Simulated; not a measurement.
# TiPd (Pm-3m): a series of runs

Runs on TiPd. Level: PBE0. Tasks: single point, equation of state.

Everything below comes from runs of the program. Logs are shortened: lines on timing, memory, paths and dates and some standing lists are left out, and cuts for length are marked.

## 1. The crystal as given

The structure is cubic, space group Pm-3m (No. 221). The conventional cell has a = 3.180 Å, b = 3.180 Å, c = 3.180 Å, α = 90.00°, β = 90.00°, γ = 90.00°. Around Pd (site symmetry m-3m) lie 8 Ti at 2.75 Å. Ti (site symmetry m-3m) has 8 Pd at 2.75 Å as nearest neighbours.

## 2. Single point, PBE0, 15.11 Å³/atom (volume scaled by 0.94)

File input:

```
crystal:
  lattice:
    - [3.1150838257, 0.0, 0.0]
    - [0.0, 3.1150838257, 0.0]
    - [0.0, 0.0, 3.1150838257]
  atoms:
    - { symbol: Pd, position: [0.0, 0.0, 0.0] }
    - { symbol: Ti, position: [0.5, 0.5, 0.5] }
hamiltonian:
  xc: pbe0
  pseudopotentials: { kind: paw }
kpoints:
  mp_grid: { grid: [6, 6, 6] }
scf:
  occupations: { method: fermi_dirac, width: 0.05 }
output:
  forces: true
  stress: true
  eigenvalues: true
```

Potentials or basis: built-in PAW.

Standard output:

```text
Warning: output.stress: scf.convergence.dr2_threshold = 1e-7 eV (the SCF's general default) is looser than the 2e-10 eV advised for a printed stress (1e-10 eV for each atom of the cell: 2). What an SCF threshold leaves in a stress goes as its square root, and in the free energy as the threshold itself, and one threshold admits the most on a small cell: of the crystals measured, under no hybrid functional and no lock of the moments, on runs that ended without the residual-converged pass, on stresses that held no estimate of that error, the worst erred by over 100 MPa in a component at 1e-7 eV an atom and by under 5 at 1e-10. Set scf.convergence.dr2_threshold to 2e-10 eV or tighter. The threshold is an SCF's pass mark: one that does not reach it within its budget of iterations ends unconverged, or closes short of it on a stop that the run arms, and scf.convergence.dr2_threshold's page says what that costs each kind of run
Warning: output.stress: scf.exx.energy_threshold = 1e-6 eV is looser than the 2e-8 eV advised for a stress under a hybrid functional (1e-8 eV for each atom of the cell: 2). Every SCF of the exchange loop can meet its threshold on dr2 while the loop round them stops early: no threshold on dr2 bounds what that leaves in the stress. Set scf.exx.energy_threshold to 2e-8 eV or tighter. The threshold is the loop's pass mark: a loop that does not reach it within its budget of cycles ends unconverged, and scf.exx.energy_threshold's page has the law
GPUs: using 1 of 1 available (devices: 1).
Engine: dft, x86_64-unknown-linux-gnu
Pseudopotentials: kind: paw
Pseudopotential: Pd, paw, valence charge 18, recommended cutoff 420 eV (normal), Pd.paw
Pseudopotential: Ti, paw, valence charge 12, recommended cutoff 420 eV (normal), Ti.paw
Functional definition: PBE0
  parameter a = 0.25
  parameter kappa = 0.804
  parameter beta = 0.06672455060314922
  exchange = (1 - a)*pbe_x(kappa = kappa, mu = beta*pi^2/3) + a*exact_x
  correlation = pbe_c(beta = beta)
device memory: the entry about to start is reckoned to put 0.5 GiB on a device that reports 52.9 GiB free (of which the cap on the GPU budget leaves the run 18.0 GiB)
GPU FFT provider: cuFFT
GPU libraries: cuBLAS 13.8.2, cuFFT 12.4.0, cuSOLVER 12.3.4
Crystal: 2 atoms, lattice volume = 30.228 Å³
Basis set: ecut = 420 eV, 619 PW (Γ), exchange–correlation on 48×48×48 points (8 copies of the dense FFT grid, shifted against one another)
Bands: 19, of which v1, the nominal top of the filled ones, is band 15 counted from 1 (14 counted from 0)
Symmetry: 48 space group operations
Space group: Pm-3m (ITA 221), of the structure as read, at distance tolerance 3.1e-5 Å
k-points: 20 of 216
Non-local potential: Pd, projectors of the file, l = 0: 2, l = 1: 2, l = 2: 2, l = 3: 1
Non-local potential: Ti, projectors of the file, l = 0: 3, l = 1: 2, l = 2: 3, l = 3: 1
PAW form: soft (Blöchl's): semilocal exchange-correlation on the pseudo side does not see the compensation charge
PAW frozen core: Pd, regenerated for the run's functional, and the local potential with it (the file was generated under x = pbe(κ = 0.804, μ = 0.2195149727645171), c = pbe(β = 0.06672455060314922))
PAW frozen core: Ti, regenerated for the run's functional, and the local potential with it (the file was generated under x = pbe(κ = 0.804, μ = 0.2195149727645171), c = pbe(β = 0.06672455060314922))
PAW one-centre angular grid: Pd, 590 points (default); XC on 64 Gauss nodes
PAW one-centre angular grid: Ti, 590 points (default); XC on 64 Gauss nodes
Initial density: superposition of atomic densities (neutral atoms: chi_scale 0, normalization atom), corrected by the library's trained network
Initial wavefunctions: pseudopotential atomic-orbital guess
GPU buffer pool allocated for 13824 grid points (all kernels)
GPU transforms: local potential and band sums: pruned to the plane-wave sphere, on 24×24×24
Functional: x = pbe(κ = 0.804, μ = 0.2195149727645171), c = pbe(β = 0.06672455060314922), warm-up for x = 0.75 pbe(κ = 0.804, μ = 0.2195149727645171) + 0.25 exact, c = pbe(β = 0.06672455060314922)
SCF iter   1: F=—  HF=-9473.417085 eV  |F-HF|=—  |Δ(HF+E_count)|=         —  Δρ=5.52e-3  dr2=1.18e-2  ethr=1.77e-3  ⟨swp⟩=5.5  Hψ=1425  notcnv=0
preconditioner: auto → none  [metal: Δε(μ)=0.023 eV  Ē_g=4.883 eV  σ=0.050 eV  W_gap=0.12  n_scr=6 (ndim 8)  ℏωp=25.3 eV  f_vac=0.000  D(μ)=4.30/eV (n_scr^D=80)  sad-step TF]
SCF iter   2: F=—  HF=-9473.416806 eV  |F-HF|=—  |Δ(HF+E_count)|=   2.80e-4  Δρ=3.51e-3  dr2=5.67e-3  ethr=3.93e-5  ⟨swp⟩=2.7  Hψ=747  notcnv=0  defer=1
iter 3 solved again at ethr=8.07e-7 eV; its pass at ethr=1.89e-5 eV (dr2=2.42e-4 eV) is discarded
SCF iter   3: F=—  HF=-9473.416270 eV  |F-HF|=—  |Δ(HF+E_count)|=   5.36e-4  Δρ=9.10e-4  dr2=2.26e-4  ethr=8.07e-7  ⟨swp⟩=2.6  Hψ=1537  notcnv=0
SCF iter   4: F=—  HF=-9473.416207 eV  |F-HF|=—  |Δ(HF+E_count)|=   6.27e-5  Δρ=2.04e-4  dr2=4.76e-6  ethr=7.54e-7  ⟨swp⟩=3.4  Hψ=862  notcnv=0
SCF iter   5: F=—  HF=-9473.416209 eV  |F-HF|=—  |Δ(HF+E_count)|=   1.31e-6  Δρ=3.88e-5  dr2=2.84e-7  ethr=1.59e-8  ⟨swp⟩=3.5  Hψ=937  notcnv=0
SCF iter   6: F=-9473.416209 eV  HF=-9473.416209 eV  |F-HF|=2.76e-10  |Δ(HF+E_count)|=   9.40e-9  Δρ=2.15e-6  dr2=6.26e-10  ethr=9.48e-10  ⟨swp⟩=4.2  Hψ=944  notcnv=0
SCF 1 converged in 6 iterations: F = -9473.416209 eV  dr2 = 6.26e-10
[... 63 lines left out ...]
Mixer restart at iter 5: flushing history
SCF iter   6: F=—  HF=-9474.699491 eV  |F-HF|=—  |Δ(HF+E_count)|=   1.22e-5  Δρ=2.24e-5  dr2=4.56e-6  ethr=8.33e-11  ⟨swp⟩=4.5  Hψ=965  notcnv=0
SCF iter   7: F=—  HF=-9474.699499 eV  |F-HF|=—  |Δ(HF+E_count)|=   8.33e-6  Δρ=3.46e-5  dr2=3.91e-6  ethr=8.33e-11  ⟨swp⟩=4.6  Hψ=1138  notcnv=0
SCF iter   8: F=—  HF=-9474.699505 eV  |F-HF|=—  |Δ(HF+E_count)|=   5.82e-6  Δρ=7.46e-5  dr2=5.63e-6  ethr=8.33e-11  ⟨swp⟩=4.8  Hψ=1374  notcnv=0
SCF iter   9: F=—  HF=-9474.699510 eV  |F-HF|=—  |Δ(HF+E_count)|=   5.11e-6  Δρ=1.21e-5  dr2=2.37e-6  ethr=8.33e-11  ⟨swp⟩=4.7  Hψ=1336  notcnv=0
SCF iter  10: F=—  HF=-9474.699515 eV  |F-HF|=—  |Δ(HF+E_count)|=   5.41e-6  Δρ=1.02e-5  dr2=1.78e-6  ethr=4.16e-11  ⟨swp⟩=4.3  Hψ=969  notcnv=0
SCF iter  11: F=—  HF=-9474.699528 eV  |F-HF|=—  |Δ(HF+E_count)|=   1.31e-5  Δρ=9.41e-6  dr2=4.22e-7  ethr=2.39e-11  ⟨swp⟩=5.0  Hψ=1217  notcnv=0
SCF iter  12: F=—  HF=-9474.699532 eV  |F-HF|=—  |Δ(HF+E_count)|=   3.76e-6  Δρ=8.68e-6  dr2=4.31e-8  ethr=2.39e-11  ⟨swp⟩=4.8  Hψ=1327  notcnv=0
SCF iter  13: F=—  HF=-9474.699532 eV  |F-HF|=—  |Δ(HF+E_count)|=   4.96e-8  Δρ=2.03e-6  dr2=1.71e-9  ethr=2.39e-11  ⟨swp⟩=4.2  Hψ=1047  notcnv=0
SCF iter  14: F=—  HF=-9474.699532 eV  |F-HF|=—  |Δ(HF+E_count)|=   2.62e-9  Δρ=1.14e-6  dr2=6.00e-10  ethr=1.95e-12  ⟨swp⟩=4.2  Hψ=966  notcnv=0
SCF iter  15: F=-9474.699532 eV  HF=-9474.699532 eV  |F-HF|=5.46e-12  |Δ(HF+E_count)|=  7.28e-12  Δρ=2.00e-7  dr2=1.38e-11  ethr=1.78e-12  ⟨swp⟩=3.8  Hψ=812  notcnv=0
SCF 5 converged in 15 iterations: F = -9474.699532 eV  dr2 = 1.38e-11
  Residual-converged pass: ⟨swp⟩=4.0  Hψ=1093  notcnv=0  max |occ|·‖R‖ = 9.5e-9 eV (tolerance 1.0e-8 eV)  dr2=1.33e-11  dr2_onsite=1.00e-12  max |Δocc| = 2.5e-12
hybrid outer 4: dexx = +7.847e-4 eV, tail = 1.41e-3 eV, Δε = 1.98e-2 eV (about 4.92e-3 eV left of the loop's levels)
GPU FFT provider: cuFFT
GPU libraries: cuBLAS 13.8.2, cuFFT 12.4.0, cuSOLVER 12.3.4
GPU buffer pool allocated for 13824 grid points (all kernels)
GPU transforms: local potential and band sums: pruned to the plane-wave sphere, on 24×24×24
Exchange kernel: α = 0.2500, full range, Wigner–Seitz truncation, v(0) = 11972.5001 eV·Å³, q-mesh 6×6×6, nearest image of the exchange supercell L = 18.69 Å, pair-density grid 15×15×15, without the augmentation charges, whose exchange is taken in its separable form by FFT convolution over the k-point mesh (sized by the pseudopotential files, 24×24×24 at the most), smooth part of the exact exchange by density-matrix convolution in up to 2.69 GiB of GPU memory as planned if the GPU has room (build and FFT work areas not counted)
Frozen-core exchange: fock
SCF iter   1: F=—  HF=-9474.699532 eV  |F-HF|=—  |Δ(HF+E_count)|=         —  Δρ=1.50e-6  dr2=8.59e-10  ethr=9.59e-10  ⟨swp⟩=3.6  Hψ=842  notcnv=0
preconditioner: auto → none  [insulator: Δε(μ)=0.299 eV  Ē_g=6.802 eV  σ=0.050 eV  W_gap=0.74  n_scr=6 (ndim 8)  ℏωp=25.3 eV  f_vac=0.000  D(μ)=0.91/eV (n_scr^D=6)]
SCF iter   2: F=-9474.699532 eV  HF=-9474.699532 eV  |F-HF|=1.02e-10  |Δ(HF+E_count)|=   2.21e-9  Δρ=1.15e-6  dr2=4.79e-10  ethr=1.00e-12  ⟨swp⟩=4.3  Hψ=1071  notcnv=0
SCF 6 converged in 2 iterations: F = -9474.699532 eV  dr2 = 4.79e-10
  Residual-converged pass: ⟨swp⟩=2.0  Hψ=594  notcnv=0  max |occ|·‖R‖ = 1.1e-6 eV (tolerance 1.1e-6 eV)  dr2=4.78e-10  dr2_onsite=2.51e-11  max |Δocc| = 1.7e-14
hybrid outer 5: dexx = +2.929e-9 eV, tail = 1.03e-8 eV, Δε = 1.99e-4 eV (about 1.98e-4 eV left of the loop's levels), ΔF = 4.71e-28 eV/Å (tail inf)
hybrid SCF converged: 5 outer / 33 inner (+6 warm-up), last move |dexx| = 2.93e-9 eV, tail = 1.03e-8 eV
Stability not checked: this state was not tested for a lower state beside it, because the functional holds exact exchange (a hybrid, or Hartree-Fock), whose exchange loop this test does not read (fock_operator; see scf.lower_state_search)
Free energy (F): -9474.699532 eV
Frozen-core exchange: fock
Harris-Foulkes:  -9474.699532 eV  (|F-HF|=1.02e-10)
Internal energy: -9474.692049 eV  (E = F + TS)
E sigma→0 (E₀):  -9474.695790 eV
Entropy (-TS):   -0.007483 eV (-3.741 meV/atom)
Fermi energy:    18.474137 eV
--- Per-component energies (eV) ---
  E_band       = -377.524390
  E_kinetic    = 789.678130
  E_local      = -2626.794645  (includes V_loc(G=0)·N_el)
  E_nonlocal   = 219.734228
  E_hartree    = 1079.170817
  E_xc         = -207.664093
  E_vxc        = -260.081704  (∫ρ·V_xc dr)
  E_exx        = -122.317234  (= α·E_x^exact, valence–valence)
  E_paw        = -4736.020241  (= ΣΔE_a)
  E_vpaw       = -413.767903  (= ΣTr[D̂ρ^β])
  E_aug_tail   = 0.000333  (compensation charges beyond the density's cutoff)
  E_ewald      = -3869.752185
  E_core_change = -0.727159  (= ΣΔE_core)
  E_smearing   = -0.007483  (= −TS)
  E_closure    = 0.000000  (closes the sum)
  Σ components = -9474.699532   (vs F -9474.699532, Δ=-1.82e-12)
--- Forces (eV/Å), atoms counted from 1 ---
  atom   1  Pd    -0.00000000    -0.00000000     0.00000000
  atom   2  Ti     0.00000000    -0.00000000     0.00000000
  max |Σ_I F_I| component: 8.75e-28 eV/Å
--- Stress (GPa, compression-positive) ---
        5.628374       0.000000       0.000000
        0.000000       5.628374       0.000000
        0.000000       0.000000       5.628374
  P = ⅓ Tr σ = 5.6284 GPa (56.284 kbar)
--- Band table (eV; the first three rows and the last of 20) ---
  k-point 0: bands = ["-72.1812", "-44.6417", "-36.5127", "-36.5127", "-36.5127", "-19.1276", "-19.1276", "-19.1276", "9.0351", "11.2169", "11.2169", "13.8238", "13.8238", "13.8238", "19.6049", "19.6049", "21.6079", "21.6079", "21.6079"]
  k-point 1: bands = ["-72.1799", "-44.6375", "-36.5260", "-36.5110", "-36.5110", "-19.1876", "-19.1256", "-19.1256", "9.6243", "11.4277", "11.5651", "13.7231", "13.7231", "13.9383", "19.1030", "19.6827", "20.8577", "20.8577", "21.4176"]
  k-point 2: bands = ["-72.1781", "-44.6292", "-36.5557", "-36.5080", "-36.5080", "-19.3056", "-19.1226", "-19.1226", "11.0182", "11.9331", "12.5003", "13.5311", "13.5311", "14.1845", "17.6273", "19.1161", "19.7739", "19.7739", "21.0220"]
  k-point 19: bands = ["-72.1695", "-44.5821", "-36.5673", "-36.5673", "-36.5673", "-19.3047", "-19.3047", "-19.3047", "12.1567", "12.1567", "12.1567", "15.0896", "15.0896", "15.5939", "15.5939", "15.5939", "22.0274", "22.0274", "26.8099"]
```

Wall time 20 s (1 × NVIDIA H100 80GB HBM3 with 2 threads of AMD EPYC 7R13 (Zen 3), shared host); peak memory 2.1 GiB.

Results:

- Free energy: -9474.6995 eV
- Pressure: 5.6 GPa
- Band gap on the k mesh: none (metal or under the smearing width)

Caveat: the PAW data sets come from PBE, with cores solved anew for the run's functional, which leaves a small shift of forces and pressure; the thresholds are loose for stress.

## 3. Single point, PBE0, 15.44 Å³/atom (volume scaled by 0.96)

input: that of step 2 with these lines changed.

```diff
@@ -2,5 +2,5 @@
   lattice:
-    - [3.1150838257, 0.0, 0.0]
-    - [0.0, 3.1150838257, 0.0]
-    - [0.0, 0.0, 3.1150838257]
+    - [3.1370217585, 0.0, 0.0]
+    - [0.0, 3.1370217585, 0.0]
+    - [0.0, 0.0, 3.1370217585]
   atoms:
```

Potentials or basis: built-in PAW.

It took 27 s on 1 × NVIDIA H100 80GB HBM3 with 2 threads of AMD EPYC 7R13 (Zen 3), shared host; peak memory 2.1 GiB.

It converged, with:

| Property | Result |
| --- | --- |
| Free energy | -9474.7473 eV |
| Pressure | 2.8 GPa |
| Band gap on the k mesh | none (metal or under the smearing width) |

Caveat: the PAW data sets come from PBE, with cores solved anew for the run's functional, which leaves a small shift of forces and pressure; the thresholds are loose for stress.

## 4. Single point, PBE0, 15.76 Å³/atom (volume scaled by 0.98)

input: that of step 3 with these lines changed.

```diff
@@ -2,5 +2,5 @@
   lattice:
-    - [3.1370217585, 0.0, 0.0]
-    - [0.0, 3.1370217585, 0.0]
-    - [0.0, 0.0, 3.1370217585]
+    - [3.158657075, 0.0, 0.0]
+    - [0.0, 3.158657075, 0.0]
+    - [0.0, 0.0, 3.158657075]
   atoms:
```

Run time: 26 s. Hardware: 1 × NVIDIA H100 80GB HBM3 with 2 threads of AMD EPYC 7R13 (Zen 3), shared host; peak memory 2.2 GiB.

It converged, with:

- Free energy: -9474.7513 eV
- Pressure: -0.8 GPa
- Band gap on the k mesh: none (metal or under the smearing width)

Caveat: the PAW data sets come from PBE, with cores solved anew for the run's functional, which leaves a small shift of forces and pressure; the thresholds are loose for stress.

## 5. Single point, PBE0, 16.08 Å³/atom

input: that of step 4 with these lines changed.

```diff
@@ -2,5 +2,5 @@
   lattice:
-    - [3.158657075, 0.0, 0.0]
-    - [0.0, 3.158657075, 0.0]
-    - [0.0, 0.0, 3.158657075]
+    - [3.18, 0.0, 0.0]
+    - [0.0, 3.18, 0.0]
+    - [0.0, 0.0, 3.18]
   atoms:
```

Run time: 39 s. Hardware: 1 × NVIDIA H100 80GB HBM3 with 2 threads of AMD EPYC 7R13 (Zen 3), shared host; peak memory 2.3 GiB.

The run converged. Its results:

| Property | Result |
| --- | --- |
| Free energy | -9474.7414 eV |
| Pressure | -4.0 GPa |
| Band gap on the k mesh | none (metal or under the smearing width) |

Caveat: the PAW data sets come from PBE, with cores solved anew for the run's functional, which leaves a small shift of forces and pressure; the thresholds are loose for stress.

## 6. Single point, PBE0, 16.40 Å³/atom (volume scaled by 1.02)

input: that of step 5 with these lines changed.

```diff
@@ -2,5 +2,5 @@
   lattice:
-    - [3.18, 0.0, 0.0]
-    - [0.0, 3.18, 0.0]
-    - [0.0, 0.0, 3.18]
+    - [3.2010602164, 0.0, 0.0]
+    - [0.0, 3.2010602164, 0.0]
+    - [0.0, 0.0, 3.2010602164]
   atoms:
@@ -19 +19,5 @@
   eigenvalues: true
+  write_density: true
+  write_potential: true
+  elf: true
+  volumetric_format: npy
```

Potentials or basis: built-in PAW.

Run time: 30 s. Hardware: 1 × NVIDIA H100 80GB HBM3 with 2 threads of AMD EPYC 7R13 (Zen 3), shared host; peak memory 2.3 GiB.

The run converged. Its results:

```yaml
Free_energy: -9474.7194 eV
Pressure: -6.9 GPa
Band_gap_on_the_k_mesh: none (metal or under the smearing width)
```

Caveat: the PAW data sets come from PBE, with cores solved anew for the run's functional, which leaves a small shift of forces and pressure; the thresholds are loose for stress.

## 7. Single point, PBE0, 16.72 Å³/atom (volume scaled by 1.04)

File input:

```
crystal:
  lattice:
    - [3.2218469041, 0.0, 0.0]
    - [0.0, 3.2218469041, 0.0]
    - [0.0, 0.0, 3.2218469041]
  atoms:
    - { symbol: Pd, position: [0.0, 0.0, 0.0] }
    - { symbol: Ti, position: [0.5, 0.5, 0.5] }
hamiltonian:
  xc: pbe0
  pseudopotentials: { kind: paw }
kpoints:
  mp_grid: { grid: [6, 6, 6] }
scf:
  occupations: { method: fermi_dirac, width: 0.05 }
output:
  forces: true
  stress: true
  eigenvalues: true
```

Wall time 31 s (1 × NVIDIA H100 80GB HBM3 with 2 threads of AMD EPYC 7R13 (Zen 3), shared host); peak memory 2.3 GiB.

It converged, with:

| Property | Result |
| --- | --- |
| Free energy | -9474.7098 eV |
| Pressure | -8.3 GPa |
| Band gap on the k mesh | none (metal or under the smearing width) |

Caveat: the PAW data sets come from PBE, with cores solved anew for the run's functional, which leaves a small shift of forces and pressure; the thresholds are loose for stress.

## 8. Single point, PBE0, 17.04 Å³/atom (volume scaled by 1.06)

input: that of step 7 with these lines changed.

```diff
@@ -2,5 +2,5 @@
   lattice:
-    - [3.2218469041, 0.0, 0.0]
-    - [0.0, 3.2218469041, 0.0]
-    - [0.0, 0.0, 3.2218469041]
+    - [3.2423687753, 0.0, 0.0]
+    - [0.0, 3.2423687753, 0.0]
+    - [0.0, 0.0, 3.2423687753]
   atoms:
```

Wall time 29 s (1 × NVIDIA H100 80GB HBM3 with 2 threads of AMD EPYC 7R13 (Zen 3), shared host); peak memory 2.3 GiB.

The run converged. Its results:

```yaml
Free_energy: -9474.6716 eV
Pressure: -10.7 GPa
Band_gap_on_the_k_mesh: none (metal or under the smearing width)
```

Caveat: the PAW data sets come from PBE, with cores solved anew for the run's functional, which leaves a small shift of forces and pressure; the thresholds are loose for stress.

## 9. Equation of state, PBE0

Potentials or basis: built-in PAW.

This step only gathers the single runs of the series.

Results:

* Equilibrium volume: 15.76 Å³/atom (rough: see the caveat)
* Bulk modulus: 235 GPa (rough)

Energy against volume, from the lowest point:
```
volume (Å³/atom)  energy (meV/atom)
          15.114              25.86
          15.436               1.95
          15.757               0.00
          16.079               4.93
          16.400              15.92
          16.722              20.75
          17.043              39.84
```

Caveat: the fit is doubtful: noisy points or a state that changes with volume; the PAW data sets were made with another functional, which shifts forces and pressure a little.
